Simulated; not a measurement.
Cu2O with Li replacing Cu: field gradients at two levels of theory

Cell: a supercell of Cu2O (cuprite type, Pn-3m) built from a COD entry, with the ions relaxed around the defect (PBE).

Space group R-3m:H (No. 166); a = 12.0491, c = 14.7571 Å, γ = 120.00°.

| site | Wyckoff | site symmetry | x | y | z |
| --- | --- | --- | --- | --- | --- |
| Li | 3a | -3m | 0.0000 | 0.0000 | 0.0000 |
| Cu2 | 9d | .2/m | 0.8333 | 0.6667 | 0.1667 |
| Cu4 | 9e | .2/m | 0.6667 | 0.8333 | 0.3333 |
| Cu8 | 3b | -3m | 0.0000 | 0.0000 | 0.5000 |
| Cu9 | 18h | .m | 0.8367 | 0.9183 | 0.1666 |
| Cu10 | 18f | .2 | 0.6667 | 0.5885 | 0.3333 |
| Cu13 | 18h | .m | 0.1668 | 0.0834 | 0.3339 |
| Cu14 | 18g | .2 | 0.0000 | 0.7488 | 0.5000 |
| O33 | 6c | 3m | 0.0000 | 0.0000 | 0.8799 |
| O34 | 18h | .m | 0.8334 | 0.6668 | 0.0413 |
| O36 | 18h | .m | 0.6689 | 0.8344 | 0.2079 |
| O40 | 6c | 3m | 0.0000 | 0.0000 | 0.3752 |

One atom of each set is listed; the run and its k-mesh use a cell of 48 atoms with edges of 8.52, 8.52, 8.52 Å.

First run. The numbers come from a DFT calculation (PBE, plane waves and PAW, scalar-relativistic, 420 eV cutoff, Γ-centred 2×2×2 k-points, Fermi–Dirac smearing 0.01 eV).

| site | V_zz (10²¹ V/m²) | η |
| --- | --- | --- |
| Li | -0.56 | 0.00 |
| Cu2 | -5.42 | 0.13 |
| Cu4 | -5.34 | 0.03 |
| Cu8 | -5.45 | 0.00 |
| Cu9 | -5.52 | 0.01 |
| Cu10 | -5.25 | 0.19 |
| Cu13 | -5.45 | 0.06 |
| Cu14 | -5.22 | 0.00 |
| O33 | -4.62 | 0.00 |
| O34 | 0.42 | 0.58 |
| O36 | -0.040 | 0.91 |
| O40 | -0.17 | 0.00 |

Second run. The same atoms and settings, except that the functional is r2SCAN and the cutoff is 500 eV.

(1) What does the second run give?

## Answers

(1) 

| site | V_zz | η | change of V_zz |
| --- | --- | --- | --- |
| Li | -0.58 | 0.00 | -0.02 |
| Cu2 | -7.92 | 0.09 | -2.50 |
| Cu4 | -7.82 | 0.02 | -2.48 |
| Cu8 | -7.97 | 0.00 | -2.52 |
| Cu9 | -8.02 | 0.01 | -2.50 |
| Cu10 | -7.79 | 0.14 | -2.54 |
| Cu13 | -7.96 | 0.04 | -2.51 |
| Cu14 | -7.71 | 0.00 | -2.49 |
| O33 | -4.59 | 0.00 | +0.03 |
| O34 | 0.42 | 0.57 | 0.00 |
| O36 | -0.046 | 0.31 | -0.01 |
| O40 | -0.17 | 0.00 | 0.00 |

The largest change of V_zz is on Cu10, from -5.25 to -7.79. In per cent, |V_zz| changes by +4 on Li, +45 to +48 on Cu, -1 on O (all sites that start above 0.5).

The defect repeats with the cell of 48 atoms, so it feels its images: sites between two images don't show the values beside a lone defect, and zeros or small values of η there can come from the images' arrangement. Cu carries a gradient in the pure host already, so the values there aren't the defect's effect alone. The relaxation keeps the site symmetry -3m of the start, so the impurity can't leave its site, and an angle of 180° at it is imposed, not found; a start off the site could end lower. Semilocal functionals underestimate gradients at Cu(I) with two or three neighbours, in Cu₂O by a fifth to nearly a half. With these PAW files V_zz is typically within 2 to 3 % of all-electron values, but misses above 10 % occur on Li.
For the first run: With a gap of 0.6 eV on this mesh, small gradients can still move by 0.1 × 10²¹ V/m² or more as the k-mesh gets denser.
For the second run: With a gap of 0.8 eV on this mesh, small gradients can still move by 0.1 × 10²¹ V/m² or more as the k-mesh gets denser.

Cost: of two timed runs behind this (inputs of 48 atoms), the shorter took 86 s of wall time and the longer 2 min, on 4 threads of Arm Neoverse V2. Launch command: `dft run input.yaml --threads 4 --pin off --max-ram 8192MiB --backend cpu --events-out ev --progress --plain --runs-dir out`. The machines were shared, so the times are rough. The program was a development build.
